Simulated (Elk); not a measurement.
**O K-edge absorption of CdO**

```yaml
crystal:
  lattice:
    - [0.00000, 2.34815, 2.34815]
    - [2.34815, 0.00000, 2.34815]
    - [2.34815, 2.34815, 0.00000]
  atoms:
    - { symbol: Cd, position: [0.00000, 0.00000, 0.00000] }
    - { symbol: O, position: [0.50000, 0.50000, 0.50000] }
```

Atoms are numbered in the order listed.

The geometry is COD entry 9006671, unchecked; take it as a test cell.

These are results of Elk 11.2.3 with local patches, DFT, PBE, all-electron APW+lo, Dirac cores, scalar-relativistic bands, not measurements.

Numerical set-up: a Γ-centred 10×10×10 k mesh, Fermi–Dirac smearing of 0.272 eV, R·Kmax = 8 on the mean sphere radius, lmax = 10, no spin polarisation; no run of a second program bears this one out, and levels, gaps and moments can depend on Elk's basis and start.

The O 1s shell is put among the bands by a local orbital, and Im ε is summed over dipole transitions between independent particles: no core hole and no many-body shifts, Lorentzian width 0.27 eV, then smoothed by a Gaussian of σ = 0.45 eV. The mean is that of the xx, yy and zz components. Energies count from the threshold (the core level to the lowest empty state), 505 eV on the Kohn–Sham scale; measured edges lie higher. Heights depend on the basis, and the smearing of the occupations adds weight just under the threshold. Peak positions grow less certain, by 1 to 2 eV, past some 12 eV over an onset, and fine ripples come from the finite k mesh.

Intensity scaled to 100 at the maximum of the mean:

```tsv
E − threshold (eV)	mean
-1.4	4
-0.8	5
-0.1	5
0.5	9
1.1	14
1.8	22
2.4	33
3.0	47
3.7	62
4.3	70
4.9	69
5.6	64
6.2	65
6.9	78
7.5	95
8.1	98
8.8	81
9.4	57
10.0	39
10.7	31
11.3	41
11.9	51
12.6	43
13.2	27
13.8	19
14.5	16
15.1	15
15.7	13
16.4	12
17.0	11
17.6	10
```

List the distinct peaks of the mean spectrum (prominence of 5 units or more within this range), on the full energy grid.

4.5 eV (70), 7.8 eV (100), 11.9 eV (51).

Time and hardware: the Elk run behind this (2 atoms in its input) took 39 s (wall time) on one thread (processor not recorded).
